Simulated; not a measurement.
The system is AlPt.

```
Pt Al
1.0
     3.09155    0.00000    0.00000
     0.00000    3.09155    0.00000
     0.00000    0.00000    3.09155
Pt Al
1 1
Direct
  0.50000 0.50000 0.50000
  0.00000 0.00000 0.00000
```

Measurements of this composition are mostly on another form, of space group No. 198.

Base run:

| Quantity | Value |
| --- | --- |
| Program | unnamed code |
| Functional | BLYP |
| Potentials or basis | all-electron LAPW, scalar-relativistic |
| Cutoff | 229 eV |
| Density cutoff | 917 eV |
| Basis error allowed | 0.001 eV/atom |
| k mesh | 9 × 9 × 9 |
| Occupations | fermi-dirac, width 0.05 eV |
| Spin | no spin polarisation |

Its results: pressure 6.9 GPa.

Task: After a change of settings the same cell gave: pressure -4.6 GPa. Which change was it?
A. functional from BLYP to PBEsol; potentials or basis from all-electron LAPW, scalar-relativistic to all-electron LAPW, non-relativistic
B. functional from BLYP to PBEsol; k mesh from 9 × 9 × 9 to 7 × 7 × 7
C. functional from BLYP to r2SCAN
D. functional from BLYP to PBEsol; potentials or basis from all-electron LAPW, scalar-relativistic to all-electron PAW datasets made for the crystal

Result: C.

Not every run made on this cell is shown here.

Run times: 8 timed runs behind this (inputs of 2 atoms) took 7.5 to 13 s of wall time each (median 10 s), on one thread of various Arm Neoverse and Intel Xeon processors. Among them: PBEsol band structure (4 runs), 7.5 to 11 s each; BLYP band structure, 13 s. Each time covers all that its run computed. The hosts were shared with other jobs. The program was a development build.
